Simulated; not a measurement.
Straining CsHgBr3

These are results of an electronic-structure code, DFT r2SCAN, scalar-relativistic, plane waves, PAW, not measurements. Settings: 500 eV cutoff, 6×6×6 k-mesh, Gaussian smearing of 0.10 eV, no spin polarisation.

Starting point, cell and atoms relaxed:

```
Cs Hg Br
1.0
     5.60174    0.00000    0.00000
     0.00000    5.60174    0.00000
     0.00000    0.00000    5.60174
Cs Hg Br
1 1 3
Cartesian
  0.0000 0.0000 0.0000
  2.8009 2.8009 2.8009
  0.0000 2.8009 2.8009
  2.8009 0.0000 2.8009
  2.8009 2.8009 0.0000
```

Deformation: uniaxial strain along c, with the lengths of a and b and the atoms relaxed and the angles held, all within the symmetry that the strain leaves. Energies are extrapolated to zero smearing.

Spin–orbit coupling is left out, which can shift energies with elements as heavy as these.

```
strain (%)  ΔE (meV/atom) a (Å) b (Å) c (Å)
      -3.0            3.6  5.654  5.654  5.434
      -2.0            1.5  5.636  5.636  5.490
      -1.0            0.4  5.617  5.617  5.546
      +0.0            0.0  5.602  5.602  5.602
      +1.0            0.3  5.584  5.584  5.658
      +2.0            1.3  5.567  5.567  5.714
      +3.0            2.8  5.552  5.552  5.770
```

**Question.** What stiffness (1/V) d²E/dε² at zero strain does a cubic fit over all points give?

**Answer.** A cubic fit gives (1/V) d²E/dε² = 32 GPa at zero strain (Young's modulus along this axis, angles held).

**Question.** How does the free axis a answer a small strain?

**Answer.** Between the innermost points its strain is -0.30 times the applied one.

Symmetry holds off the tilts and polar distortions that many cubic perovskites undergo.

Wall time of the runs with 5 atoms in the input, where recorded: r2SCAN single point, 15 s on one thread of Arm Neoverse V2; r2SCAN cell relaxation (6 runs), 1.9 to 2.5 min each on one thread of Arm Neoverse V1. Launch command: `dft run input.yaml --threads 1 --pin off --max-ram 2560MiB --backend cpu --events-out ev --progress --plain --runs-dir out`. Each time covers all that its run computed. The hosts were shared with other jobs. The program was a development build.
